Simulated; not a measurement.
## TlI: levels with and without spin–orbit coupling

```xyz
2
Lattice="4.2382 0.0000 0.0000 0.0000 4.2382 0.0000 0.0000 0.0000 4.2382" Properties=species:S:1:pos:R:3 pbc="T T T"
Tl    0.0000    0.0000    0.0000
I     2.1191    2.1191    2.1191
```

Atom numbers follow the list: Tl1, I2.

Structure from Materials Project entry mp-23197 (possibly hypothetical), not relaxed further.

All numbers are computed: DFT, PBE, all-electron LAPW, scalar-relativistic; DFT, PBE, all-electron LAPW, Dirac equation with spin-orbit coupling.

The runs use a Γ-centred 6×6×6 k mesh, Fermi–Dirac smearing of 0.01 eV, basis error target 0.5 meV/atom, no spin polarisation.

Levels between -6 and 4 eV, each run counted from its own valence-band top. Scalar levels are listed once for both spins; with the coupling every spinor state is counted. Levels near the edges of the range can cross them.

Task: At Γ (0.000, 0.000, 0.000) the scalar-relativistic levels are -4.46, -0.92 (×3). What are they with spin–orbit coupling?

Result: -4.51 (×2), -1.76 (×2), -0.72 (×4).

Task: At X (0.000, 0.500, 0.000) the scalar-relativistic levels are -5.46, -0.35 (×2), -0.10, 1.93. What are they with spin–orbit coupling?

Result: -5.54 (×2), -1.07 (×2), -0.12 (×2), 0.00 (×2), 1.64 (×2).

Task: At R (0.500, 0.500, 0.500) the scalar-relativistic levels are -3.44, -1.68 (×3), 1.71 (×3). What are they with spin–orbit coupling?

Result: -3.49 (×2), -2.36 (×2), -1.54 (×4), 0.87 (×2), 1.91 (×4).

Task: Without the coupling the gap is 1.71 eV. And with it?

Result: 0.87 eV, indirect from X (0, 0.5, 0) to R (0.5, 0.5, 0.5).

Cost: of two timed runs behind this (inputs of 2 atoms), the shorter took 11 s of wall time and the longer 94 s, on one thread (processor not recorded). The program was a development build.
